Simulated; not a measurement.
# How much do the gradients of AlHO2 depend on the method?

Cell: an entry of the Crystallography Open Database (COD) whose atoms were relaxed with PBE, the cell held.

Space group Pnma (No. 62); a = 9.3900, b = 2.8330, c = 4.3740 Å.

| site | Wyckoff | site symmetry | x | y | z |
| --- | --- | --- | --- | --- | --- |
| Al | 4c | .m. | 0.8575 | 0.2500 | 0.0500 |
| H | 4c | .m. | 0.0934 | 0.2500 | 0.4157 |
| O9 | 4c | .m. | 0.1962 | 0.2500 | 0.7000 |
| O13 | 4c | .m. | 0.0552 | 0.2500 | 0.1979 |

One atom of each set is listed.

First run. The numbers come from a DFT calculation (PBE, plane waves and PAW, scalar-relativistic, 420 eV cutoff, Γ-centred 3×8×6 k-points, Fermi–Dirac smearing 0.02 eV).

```json
{"site": "Al", "V_zz (10²¹ V/m²)": "0.70", "η": "0.71"}
{"site": "H", "V_zz (10²¹ V/m²)": "2.27", "η": "0.02"}
{"site": "O9", "V_zz (10²¹ V/m²)": "-2.71", "η": "0.57"}
{"site": "O13", "V_zz (10²¹ V/m²)": "7.64", "η": "0.13"}
```

Second run. The same atoms and settings, except that the functional is r2SCAN and the cutoff is 500 eV.

**Question.** What does the second run give?

**Answer.** 

| site | V_zz | η | change of V_zz |
| --- | --- | --- | --- |
| Al | 0.68 | 0.69 | -0.02 |
| H | 2.16 | 0.03 | -0.11 |
| O9 | -2.66 | 0.56 | +0.05 |
| O13 | 7.94 | 0.12 | +0.30 |

The largest change of V_zz is on O13, from 7.64 to 7.94. In per cent, |V_zz| changes by -2 on Al, -5 on H, -2 to +4 on O (all sites that start above 0.5).

For the first run: At this cell the PBE pressure is 7 GPa, so with PBE the cell would grow if it were relaxed.
For the second run: The largest force is 0.4 eV/Å, so the atoms aren't at the calculated equilibrium and relaxing them would move these values. With these PAW files V_zz is typically within 2 to 3 % of all-electron values, but misses above 10 % occur on Al.

Cost: of two timed runs behind this (inputs of 16 atoms), the shorter needed 34 s of wall time and the longer 53 s, on one thread of Arm Neoverse V2. Launch command: `dft run input.yaml --threads 1 --pin off --max-ram 2560MiB --backend cpu --events-out ev --progress --plain --runs-dir out`. The hosts were shared with other jobs. The program was a development build.
